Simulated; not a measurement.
The system is CaSb2.

```
CELL_PARAMETERS angstrom
4.69673 0.00000 0.00000
0.00000 4.27080 0.00000
-2.02930 0.00000 8.76930
ATOMIC_POSITIONS crystal
Sb 0.95001 0.75000 0.38303
Sb 0.04999 0.25000 0.61697
Sb 0.19961 0.75000 0.98053
Sb 0.80039 0.25000 0.01947
Ca 0.59071 0.75000 0.71222
Ca 0.40929 0.25000 0.28778
```

The cell is a database's computed one.

Base run:

* Program: an electronic-structure code
* Functional: LDA
* Potentials or basis: built-in PAW
* Cutoff: 420 eV (not typed: the program's choice for these potentials)
* k mesh: 6 × 6 × 3
* Occupations: fermi-dirac, width 0.05 eV
* Spin: no spin polarisation

Its results: band gap on the k mesh none (metal or under the smearing width); pressure -3.5 GPa; largest force 0.180 eV/Å.

Problem. The run is repeated on the same cell with these changes: functional from LDA to PBE. What comes out?

Solution. Band gap on the k mesh none (metal or under the smearing width); pressure 0.3 GPa; largest force 0.335 eV/Å.

PBE binds less tightly than LDA, so the same cell stands under more pressure.

Caveats: spin-orbit coupling is left out, which moves the levels of the heavy elements; the PAW data sets come from PBE, with cores solved anew for the run's functional, which leaves a small shift of forces and pressure (some runs).

Wall-clock times with 6 atoms in the input: LDA band structure, 13 s; PBE band structure, 15 s. They ran on 2 threads of Intel Xeon 6975P-C (Granite Rapids). Launch command: `dft run input.yaml --threads 2 --pin off --max-ram 5632MiB --backend cpu --events-out ev --progress --plain --runs-dir out`. Each time covers all that its run computed. The hosts were shared with other jobs. The program was a development build.
